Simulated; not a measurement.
RbAlF4 (started from an entry of an open crystallographic database), relaxed with r2SCAN, was run in a PAW code under altered settings. All numbers are computed, without spin polarisation but where a row says otherwise.

```yaml
crystal:
  lattice:
    - [3.65809, 0.00000, 0.00000]
    - [0.00000, 3.65809, 0.00000]
    - [0.00000, 0.00000, 6.26453]
  atoms:
    - { symbol: Rb, position: [0.50000, 0.50000, 0.50000] }
    - { symbol: Al, position: [0.00000, 0.00000, 0.00000] }
    - { symbol: F, position: [0.50000, 0.00000, 0.00000] }
    - { symbol: F, position: [0.00000, 0.50000, 0.00000] }
    - { symbol: F, position: [0.00000, 0.00000, 0.28140] }
    - { symbol: F, position: [0.00000, 0.00000, 0.71860] }
```

The base run's other keys:
```yaml
kpoints:
  mp_grid: { grid: [4, 4, 2] }
hamiltonian:
  xc: hse06
scf:
  occupations: { method: fixed }
  n_extra_bands: 5
```

It takes 14 iterations with 1645 plane waves at 420 eV and 12 k points, and leaves a mean stress of +1.00 GPa. The gap over this mesh is 9.409 eV. It ran on 4 threads of Arm Neoverse N1 (shared host).

Outcomes, with energy and stress as changes against the base:
```tsv
setting	outcome	ΔF (meV/atom)	Δ mean stress (GPa)	gap on the mesh (eV)	iterations	wall time
PBE hybrid, exx coeff 0.3, omega 0.2078 1/Å	converged	–	-0.6	9.858	14	18 s
PBE hybrid, exx coeff 0.75, omega 0.3 1/Å	converged	–	-5.5	13.114	18	22 s
kpoints.mp_grid.shift: [0.5, 0.5, 0.5]	converged	0.0	0.0	10.558	14	12 s
```
A dash marks a value that wasn't obtained or can't be compared. Stress is positive in compression. The base took 17 s. The base's mesh is coarse for a hybrid, so its own values aren't converged.

- PBE hybrid, exx coeff 0.3, omega 0.2078 1/Å. That is 30 % exact exchange, screened with ω = 0.2078 1/Å, against HSE06's 25 % screened at 0.208 1/Å. The mean stress moves by -0.6 GPa and the gap on the mesh by +0.449 eV (to 9.858). Totals of different functionals aren't comparable.
- PBE hybrid, exx coeff 0.75, omega 0.3 1/Å. That is 75 % exact exchange, screened with ω = 0.3 1/Å, against HSE06's 25 % screened at 0.208 1/Å. The mean stress moves by -5.5 GPa and the gap on the mesh by +3.705 eV (to 13.114). Totals of different functionals aren't comparable.
- kpoints.mp_grid.shift: [0.5, 0.5, 0.5]. The free energy moves by 0.0 meV an atom, the mean stress by 0.0 GPa and the gap on the mesh by +1.149 eV (to 10.558). The gap changes mostly because other points are sampled; a mesh that misses a band edge overestimates it.

The program warns that its thresholds are loose for a hybrid's stress.

The meshes of the hybrids are coarse, so their gaps aren't converged to the digits shown.
